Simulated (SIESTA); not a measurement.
A run of SIESTA 5.4.2 is set up as follows.

The input NaCrO2.fdf:

```
SystemName                      NaCrO2
SystemLabel                     NaCrO2
NumberOfSpecies                 3
NumberOfAtoms                   4
%block ChemicalSpeciesLabel
  1  24 Cr
  2  11 Na
  3   8 O
%endblock ChemicalSpeciesLabel

LatticeConstant                 1.0 Ang
%block LatticeVectors
     1.4954021916     0.8633708579     5.2541103959
    -1.4954021916     0.8633708579     5.2541103959
     0.0000000000    -1.7267417157     5.2541103959
%endblock LatticeVectors
AtomicCoordinatesFormat         Fractional
%block AtomicCoordinatesAndAtomicSpecies
     0.0000000000     0.0000000000     0.0000000000  1  Cr
     0.5000000000     0.5000000000     0.5000000000  2  Na
     0.7328037200     0.7328037200     0.7328037200  3  O
     0.2671962800     0.2671962800     0.2671962800  3  O
%endblock AtomicCoordinatesAndAtomicSpecies

%block kgrid.MonkhorstPack
   10   0   0  0.0
    0  10   0  0.0
    0   0  10  0.0
%endblock kgrid.MonkhorstPack
XC.Functional                   LDA
XC.Authors                      PW92
PAO.BasisSize                   DZP
PAO.EnergyShift                 0.003 Ry
Mesh.Cutoff                     800 Ry
Spin                            polarized
%block DM.InitSpin
    1   3.000
    2   0.000
    3   0.000
    4   0.000
%endblock DM.InitSpin
OccupationFunction              FD
ElectronicTemperature           0.05 eV
MaxSCFIterations                200
SCF.MustConverge                false
SCF.Mixer.Method                Pulay
SCF.Mixer.Weight                0.1
SCF.Mixer.History               10
SCF.DM.Tolerance                5.0e-05
SCF.H.Tolerance                 1.0e-03 eV
WriteForces                     true
Charge.Mulliken                 end
BandLinesScale                  ReciprocalLatticeVectors
%block BandLines
    1    0.000000   0.000000   0.000000  \Gamma
   13    0.500000   0.000000   0.000000  L
    8    0.500000   0.184668  -0.184668  B1
    1    0.815332   0.500000   0.184668  B
   14    0.500000   0.500000   0.500000  Z
    6    0.000000   0.000000   0.000000  \Gamma
   15    0.342334   0.000000  -0.342334  X
    1    0.657666   0.342334   0.000000  Q
    7    0.500000   0.500000   0.000000  F
    2    0.657666   0.657666   0.184668  P1
   12    0.500000   0.500000   0.500000  Z
    1    0.500000   0.000000   0.000000  L
    4    0.815332   0.342334   0.342334  P
%endblock BandLines
%block PAO.Basis
  Cr 5
  n=3 0 2
    2.896 0.000
  n=4 0 2
    8.582 0.000
  n=3 1 2
    3.280 0.000
  n=4 1 1
    8.582
  n=3 2 2
    6.330 0.000
  Na 4
  n=2 0 2
    2.937 0.000
  n=3 0 2
    9.500 0.000
  n=2 1 2
    3.448 0.000
  n=3 1 1
    9.500
%endblock PAO.Basis
```

Potentials or basis: PseudoDojo 0.4 standard (LDA files), DZP (energy shift 0.003 Ry; two zetas on semicore shells).

The run is started by

```bash
$ siesta NaCrO2.fdf > NaCrO2.out 2>&1
```

Q: What does it give for the net moment?

A: 3.00 μB per cell.

Q: Estimate the pressure.

A: -7.4 GPa.

Q: What does it give for the band gap along the path?

A: 0.98 eV, indirect (least direct gap 1.18 eV).

Forces in eV/Å, atoms in the order of the input:
```
Cr   0.000  0.000  0.000
Na   0.000  0.000  0.000
O    0.000  0.000 -0.415
O    0.000  0.000  0.415
```

Caveat: the basis of atomic orbitals isn't converged, which shifts pressures, moduli and gaps; a cell with one magnetic atom can't hold antiferromagnetic order, which such compounds often take.

Run time: the LDA band structure behind this (4 atoms in its input) took 14 min of wall time on one thread of Arm Neoverse V1. The host was shared, so the time is rough.
